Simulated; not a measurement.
# ScTe (P6_3/mmc): single point with r2SCAN0

Aim: the single point of ScTe with r2SCAN0.

Program: an electronic-structure code. These are calculated values, not measurements. Logs are shortened: lines on timing, memory, paths and dates and some standing lists are left out, and cuts for length are marked.

## 1. Starting point

The structure is hexagonal, space group P6_3/mmc (No. 194). The conventional cell has a = 4.122 Å, b = 4.122 Å, c = 6.735 Å, α = 90.00°, β = 90.00°, γ = 120.00°. Around Te (site symmetry -6m2) lie 6 Sc at 2.92 Å. Around Sc (site symmetry -3m) lie 6 Te at 2.92 Å.

## 2. Single point, r2SCAN0

input.yaml reads:

```yaml
crystal:
  lattice:
    - [4.122, 0.0, 0.0]
    - [-2.061, 3.5697567144, 0.0]
    - [0.0, 0.0, 6.735]
  atoms:
    - { symbol: Te, position: [0.6666666667, 0.3333333333, 0.75] }
    - { symbol: Te, position: [0.3333333333, 0.6666666667, 0.25] }
    - { symbol: Sc, position: [0.0, 0.0, 0.5] }
    - { symbol: Sc, position: [0.0, 0.0, 0.0] }
hamiltonian:
  xc: r2scan0
  pseudopotentials: { kind: paw }
kpoints:
  mp_grid: { grid: [5, 5, 3] }
scf:
  occupations: { method: gaussian, width: 0.05 }
output:
  forces: true
  stress: true
  eigenvalues: true
```

Potentials or basis: built-in PAW.

Launch:

```
$ dft run input.yaml --threads 2 --pin off --max-ram 5632MiB --backend cpu --events-out ev --progress --plain --runs-dir out
```

What it wrote:

```text
Warning: output.stress: scf.convergence.dr2_threshold = 1e-7 eV (the SCF's general default) is looser than the 4e-10 eV advised for a printed stress (1e-10 eV for each atom of the cell: 4). What an SCF threshold leaves in a stress goes as its square root, and in the free energy as the threshold itself, and one threshold admits the most on a small cell: of the crystals measured, under no hybrid functional and no lock of the moments, on runs that ended without the residual-converged pass, on stresses that held no estimate of that error, the worst erred by over 100 MPa in a component at 1e-7 eV an atom and by under 5 at 1e-10. Set scf.convergence.dr2_threshold to 4e-10 eV or tighter. The threshold is an SCF's pass mark: one that does not reach it within its budget of iterations ends unconverged, or closes short of it on a stop that the run arms, and scf.convergence.dr2_threshold's page says what that costs each kind of run
Warning: output.stress: scf.exx.energy_threshold = 1e-6 eV is looser than the 4e-8 eV advised for a stress under a hybrid functional (1e-8 eV for each atom of the cell: 4). Every SCF of the exchange loop can meet its threshold on dr2 while the loop round them stops early: no threshold on dr2 bounds what that leaves in the stress. Set scf.exx.energy_threshold to 4e-8 eV or tighter. The threshold is the loop's pass mark: a loop that does not reach it within its budget of cycles ends unconverged, and scf.exx.energy_threshold's page has the law
Warning: RAYON_NUM_THREADS=2 ignored (pool sized by the plan → 2); use --threads N
Engine: dft, x86_64-unknown-linux-gnu
Pseudopotentials: kind: paw
Pseudopotential: Te, paw, valence charge 16, recommended cutoff 500 eV (meta_gga), Te.paw
Pseudopotential: Sc, paw, valence charge 11, recommended cutoff 500 eV (meta_gga), Sc.paw
Functional definition: r2SCAN0
  parameter a = 0.25
  parameter k0 = 0.174
  parameter k1 = 0.065
  parameter a1 = 4.9479
  exchange = (1 - a)*r2scan_x(k0 = k0, k1 = k1, a1 = a1) + a*exact_x
  correlation = r2scan_c
Crystal: 4 atoms, lattice volume = 99.102 Å³
Basis set: ecut = 500 eV, 2539 PW (Γ), exchange–correlation on 128×128×200 points (64 copies of the dense FFT grid, shifted against one another)
Bands: 33, of which v1, the nominal top of the filled ones, is band 27 counted from 1 (26 counted from 0)
Symmetry: 24 space group operations
Space group: P63/mmc (ITA 194), of the structure as read, at distance tolerance 4.6e-5 Å
k-points: 10 of 75
Non-local potential: Te, projectors of the file, l = 0: 2, l = 1: 2, l = 2: 2, l = 3: 2
Non-local potential: Sc, projectors of the file, l = 0: 3, l = 1: 2, l = 2: 3, l = 3: 1
PAW form: soft (Blöchl's): semilocal exchange-correlation on the pseudo side does not see the compensation charge
PAW frozen core: Te, regenerated for the run's functional, and the local potential with it (the file was generated under x = pbe(κ = 0.804, μ = 0.2195149727645171), c = pbe(β = 0.06672455060314922))
PAW frozen core: Sc, regenerated for the run's functional, and the local potential with it (the file was generated under x = pbe(κ = 0.804, μ = 0.2195149727645171), c = pbe(β = 0.06672455060314922))
PAW one-centre angular grid: Te, 590 points (default); XC on 160 Gauss nodes
PAW one-centre angular grid: Sc, 590 points (default); XC on 160 Gauss nodes
Initial density: superposition of atomic densities (neutral atoms: chi_scale 0, normalization atom), corrected by the library's trained network
Initial wavefunctions: pseudopotential atomic-orbital guess
Functional: x = r2scan, c = r2scan; τ floored in thin density (d = 2e-4 eV/Å³), warm-up for x = 0.75 r2scan + 0.25 exact, c = r2scan; τ floored in thin density (d = 2e-4 eV/Å³)
SCF iter   1: F=—  HF=-18276.102990 eV  |F-HF|=—  |Δ(HF+E_count)|=         —  Δρ=9.06e-3  dr2=8.20e-2  dr2_τ=1.34e-2  ethr=1.77e-3  ⟨swp⟩=6.1  Hψ=1334  notcnv=0
preconditioner: auto → none  [insulator: Δε(μ)=0.140 eV  Ē_g=7.342 eV  σ=0.050 eV  W_gap=0.94  n_scr=22 (ndim 8)  ℏωp=15.8 eV  f_vac=0.000  D(μ)=0.41/eV (n_scr^D=0)]
SCF iter   2: F=—  HF=-18276.197071 eV  |F-HF|=—  |Δ(HF+E_count)|=   9.41e-2  Δρ=3.97e-3  dr2=1.39e-2  dr2_τ=1.96e-3  ethr=1.52e-4  ⟨swp⟩=5.8  Hψ=1055  notcnv=0  defer=1
SCF iter   3: F=—  HF=-18276.195684 eV  |F-HF|=—  |Δ(HF+E_count)|=   1.39e-3  Δρ=2.06e-3  dr2=2.12e-3  dr2_τ=9.23e-5  ethr=2.57e-5  ⟨swp⟩=4.3  Hψ=866  notcnv=0
iter 4 solved again at ethr=2.71e-7 eV; its pass at ethr=3.93e-6 eV (dr2=1.46e-4 eV) is discarded
SCF iter   4: F=—  HF=-18276.197042 eV  |F-HF|=—  |Δ(HF+E_count)|=   1.36e-3  Δρ=5.48e-4  dr2=1.56e-4  dr2_τ=1.28e-5  ethr=2.71e-7  ⟨swp⟩=4.5  Hψ=1363  notcnv=0
SCF iter   5: F=—  HF=-18276.197125 eV  |F-HF|=—  |Δ(HF+E_count)|=   8.26e-5  Δρ=1.22e-4  dr2=1.03e-5  dr2_τ=3.44e-7  ethr=2.71e-7  ⟨swp⟩=3.1  Hψ=771  notcnv=0
SCF iter   6: F=-18276.197132 eV  HF=-18276.197132 eV  |F-HF|=2.38e-7  |Δ(HF+E_count)|=   7.08e-6  Δρ=2.96e-5  dr2=7.85e-7  dr2_τ=4.13e-8  ethr=1.91e-8  ⟨swp⟩=4.8  Hψ=773  notcnv=0
SCF 1 stopped early in 6 iterations: F = -18276.197132 eV  dr2 = 7.85e-7
Initial density: handed on by an earlier stage of this run
Initial wavefunctions: those handed on with the density
Functional: x = 0.75 r2scan + 0.25 exact, c = r2scan; τ floored in thin density (d = 2e-4 eV/Å³)
Frozen-core exchange: fock
SCF iter   1: F=—  HF=-18274.806244 eV  |F-HF|=—  |Δ(HF+E_count)|=         —  Δρ=8.67e-3  dr2=1.29e-1  dr2_τ=2.78e-3  ethr=1.45e-8  ⟨swp⟩=12.8  Hψ=2225  notcnv=0
preconditioner: auto → none  [insulator: Δε(μ)=0.853 eV  Ē_g=9.305 eV  σ=0.050 eV  W_gap=1.00  n_scr=22 (ndim 8)  ℏωp=15.8 eV  f_vac=0.000  D(μ)=0.00/eV (n_scr^D=0)]
SCF iter   2: F=—  HF=-18274.791286 eV  |F-HF|=—  |Δ(HF+E_count)|=   1.50e-2  Δρ=2.99e-3  dr2=9.43e-3  dr2_τ=1.13e-3  ethr=1.45e-8  ⟨swp⟩=7.5  Hψ=1646  notcnv=0  defer=1
SCF iter   3: F=—  HF=-18274.799064 eV  |F-HF|=—  |Δ(HF+E_count)|=   7.78e-3  Δρ=2.17e-3  dr2=3.87e-3  dr2_τ=1.79e-4  ethr=1.45e-8  ⟨swp⟩=6.5  Hψ=1521  notcnv=0
SCF iter   4: F=—  HF=-18274.798458 eV  |F-HF|=—  |Δ(HF+E_count)|=   6.06e-4  Δρ=8.09e-4  dr2=1.03e-3  dr2_τ=4.14e-5  ethr=1.45e-8  ⟨swp⟩=6.1  Hψ=1414  notcnv=0
SCF iter   5: F=—  HF=-18274.798526 eV  |F-HF|=—  |Δ(HF+E_count)|=   6.79e-5  Δρ=2.94e-4  dr2=1.32e-4  dr2_τ=9.15e-7  ethr=1.45e-8  ⟨swp⟩=5.3  Hψ=1132  notcnv=0
SCF iter   6: F=-18274.798557 eV  HF=-18274.798567 eV  |F-HF|=1.03e-5  |Δ(HF+E_count)|=   4.14e-5  Δρ=1.08e-4  dr2=1.71e-5  dr2_τ=8.78e-8  ethr=1.45e-8  ⟨swp⟩=5.0  Hψ=1045  notcnv=0
SCF 2 stopped early in 6 iterations: F = -18274.798557 eV  dr2 = 1.71e-5
hybrid outer 1: dexx = +6.401e-2 eV, tail = 1.15e-4 eV
Frozen-core exchange: fock
SCF iter   1: F=—  HF=-18274.798755 eV  |F-HF|=—  |Δ(HF+E_count)|=         —  Δρ=7.52e-5  dr2=9.11e-6  dr2_τ=8.26e-7  ethr=1.06e-6  ⟨swp⟩=5.4  Hψ=813  notcnv=0
preconditioner: auto → none  [insulator: Δε(μ)=0.933 eV  Ē_g=9.085 eV  σ=0.050 eV  W_gap=1.00  n_scr=22 (ndim 8)  ℏωp=15.8 eV  f_vac=0.000  D(μ)=0.00/eV (n_scr^D=0)]
SCF iter   2: F=—  HF=-18274.798754 eV  |F-HF|=—  |Δ(HF+E_count)|=   1.03e-6  Δρ=3.11e-5  dr2=5.60e-7  dr2_τ=1.73e-7  ethr=1.63e-8  ⟨swp⟩=4.4  Hψ=816  notcnv=0  defer=1
SCF iter   3: F=—  HF=-18274.798755 eV  |F-HF|=—  |Δ(HF+E_count)|=   1.05e-6  Δρ=2.10e-5  dr2=3.09e-7  dr2_τ=2.75e-8  ethr=6.38e-10  ⟨swp⟩=5.0  Hψ=870  notcnv=0  defer=1
SCF iter   4: F=—  HF=-18274.798755 eV  |F-HF|=—  |Δ(HF+E_count)|=   2.72e-8  Δρ=7.07e-6  dr2=7.02e-8  dr2_τ=3.74e-9  ethr=4.88e-10  ⟨swp⟩=4.9  Hψ=883  notcnv=0  defer=1
SCF iter   5: F=-18274.798755 eV  HF=-18274.798755 eV  |F-HF|=6.84e-10  |Δ(HF+E_count)|=   2.63e-8  Δρ=9.11e-7  dr2=8.71e-10  dr2_τ=5.25e-11  ethr=1.25e-10  ⟨swp⟩=4.7  Hψ=834  notcnv=0  defer=1
SCF 3 converged in 5 iterations: F = -18274.798755 eV  dr2 = 8.71e-10
  Residual-converged pass: ⟨swp⟩=3.2  Hψ=801  notcnv=0  max |occ|·‖R‖ = 2.3e-6 eV (tolerance 2.4e-6 eV)  dr2=8.54e-10  dr2_τ=5.92e-11  dr2_onsite=2.69e-10  max |Δocc| = 1.7e-46
hybrid outer 2: dexx = +4.273e-6 eV, tail = 2.34e-8 eV, Δε = 5.20e-3 eV (about 1.09e-4 eV left of the loop's levels)
hybrid SCF converged: 2 outer / 11 inner (+6 warm-up), last move |dexx| = 4.27e-6 eV, tail = 2.34e-8 eV
Stability not checked: this state was not tested for a lower state beside it, because the functional holds exact exchange (a hybrid, or Hartree-Fock), whose exchange loop this test does not read (fock_operator; see scf.lower_state_search)
Free energy (F): -18274.798755 eV
Frozen-core exchange: fock
Harris-Foulkes:  -18274.798755 eV  (|F-HF|=6.84e-10)
Internal energy: -18274.798755 eV  (E = F + TS)
E sigma→0 (E₀):  -18274.798755 eV
Fermi energy:    12.570991 eV
--- Per-component energies (eV) ---
  E_band       = -914.332448
  E_kinetic    = 890.414626
  E_local      = -3821.372269  (includes V_loc(G=0)·N_el)
  E_nonlocal   = -460.634827
  E_hartree    = 2053.628822
  E_xc         = -338.828997
  E_vxc        = -391.488998  (∫ρ·V_xc dr)
  E_exx        = -180.530349  (= α·E_x^exact, valence–valence)
  E_paw        = -11218.162886  (= ΣΔE_a)
  E_vpaw       = -898.377271  (= ΣTr[D̂ρ^β])
  E_aug_tail   = -0.000071  (compensation charges beyond the density's cutoff)
  E_vtau       = 20.927233  (kinetic-family band-sum trace: ∫τ·v_τ [+ j·A + Jᵃ·Aᵃ] dr)
  E_ewald      = -5198.802728
  E_core_change = -0.510076  (= ΣΔE_core)
  E_smearing   = -0.000000  (= −TS)
  E_closure    = 0.000001  (closes the sum)
  Σ components = -18274.798755   (vs F -18274.798755, Δ=-3.64e-12)
--- Forces (eV/Å), atoms counted from 1 ---
  atom   1  Te     0.00000000     0.00000000     0.00000000
  atom   2  Te    -0.00000000    -0.00000000     0.00000000
  atom   3  Sc     0.00000000     0.00000000     0.00000000
  atom   4  Sc    -0.00000000     0.00000000     0.00000000
  max |Σ_I F_I| component: 2.31e-18 eV/Å
--- Stress (GPa, compression-positive) ---
        2.728817       0.000000       0.000000
        0.000000       2.728817       0.000000
        0.000000       0.000000       0.775107
  P = ⅓ Tr σ = 2.0776 GPa (20.776 kbar)
--- Band table (eV; the first three rows and the last of 10) ---
  k-point 0: bands = ["-44.3414", "-44.3240", "-29.2139", "-29.2139", "-29.2118", "-29.2118", "-29.1962", "-29.1948", "-29.1945", "-29.1945", "-29.1933", "-29.1933", "-20.8480", "-20.8480", "-20.8248", "-20.8248", "-20.7305", "-20.5078", "-3.5046", "-1.9773", "4.1966", "7.5604", "7.5604", "9.7930", "9.8396", "9.8396", "10.4919", "13.1568", "13.1568", "13.2267", "13.2267", "15.2200", "15.3555"]
  k-point 1: bands = ["-44.3369", "-44.3285", "-29.2135", "-29.2135", "-29.2124", "-29.2124", "-29.1958", "-29.1952", "-29.1941", "-29.1941", "-29.1935", "-29.1935", "-20.8423", "-20.8423", "-20.8306", "-20.8306", "-20.6770", "-20.5639", "-3.2004", "-2.4611", "5.2868", "7.7089", "7.9389", "7.9389", "8.9705", "8.9705", "11.8081", "13.4708", "13.4708", "13.9905", "13.9985", "13.9985", "15.1491"]
  k-point 2: bands = ["-44.3406", "-44.3231", "-29.2150", "-29.2148", "-29.2111", "-29.2111", "-29.1958", "-29.1945", "-29.1934", "-29.1930", "-29.1929", "-29.1919", "-20.8697", "-20.8542", "-20.8413", "-20.8273", "-20.7244", "-20.5041", "-3.1301", "-1.9174", "4.7262", "6.7761", "7.5342", "7.5568", "8.7232", "8.9448", "10.7590", "13.4920", "13.6269", "14.1678", "14.1864", "15.3144", "15.5450"]
  k-point 9: bands = ["-44.3341", "-44.3255", "-29.2148", "-29.2139", "-29.2131", "-29.2122", "-29.1938", "-29.1935", "-29.1921", "-29.1910", "-29.1901", "-29.1900", "-20.8935", "-20.8751", "-20.8689", "-20.8517", "-20.6594", "-20.5515", "-1.9434", "-1.9207", "4.9319", "5.3758", "6.3903", "6.9363", "7.4078", "7.5323", "12.1044", "13.3502", "14.0344", "14.4976", "14.6777", "15.0643", "15.2400"]
```

Wall time 4.1 min (2 threads of Intel Xeon at 2.50GHz (Skylake/Cascade Lake), shared host); peak memory 2.2 GiB.

What came out:

| Property | Result |
| --- | --- |
| Free energy | -18274.7988 eV |
| Pressure | 2.1 GPa |
| Band gap on the k mesh | 0.93 eV, indirect (least direct gap 1.18 eV) |

Caveat: odd divisions of the mesh miss points on the zone boundary, where band edges often lie, so the gap on the mesh can be too wide; spin-orbit coupling is left out, which moves the levels of the heavy elements; the PAW data sets come from PBE, with cores solved anew for the run's functional, which leaves a small shift of forces and pressure; the thresholds are loose for stress.
